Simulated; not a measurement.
Two-dimensional strain map in AgI

Theory: DFT LDA, scalar-relativistic, plane waves, PAW. Settings: plane waves to 420 eV, k-mesh 8×8×8 (Γ-centred), Gaussian smearing 0.05 eV. No spin polarisation. Energies are free energies at this smearing, counted from the undisturbed cell; pressure is positive in compression.

The starting cell (as given, not relaxed at this level; it stands at -2.1 GPa):

```
CELL_PARAMETERS angstrom
0.00000 3.23650 3.23650
3.23650 0.00000 3.23650
3.23650 3.23650 0.00000
ATOMIC_POSITIONS crystal
Ag 0.00000 0.00000 0.00000
I 0.75000 0.75000 0.75000
```

The cell is strained by p along both x and y and by q along z, fractional coordinates fixed. Points are written (p, q).

Energy above the undisturbed cell in meV/atom (a dash: not computed):

```
 p \ q  -0.030  0.000  0.030
-0.030    -8.6      ?   -8.0
 0.000    -9.6    0.0      ?
 0.030    18.0   37.7      –
```

Problem. Fill in the withheld energies.

Solution. (-0.030, 0.000): -12.7; (0.000, 0.030): 16.5.

Time and hardware: 8 of the runs behind this (LDA single point; inputs of 2 atoms) took 5.2 to 13 s of wall time each (median 9.5 s), on one thread (processor not recorded). The program was a development build.
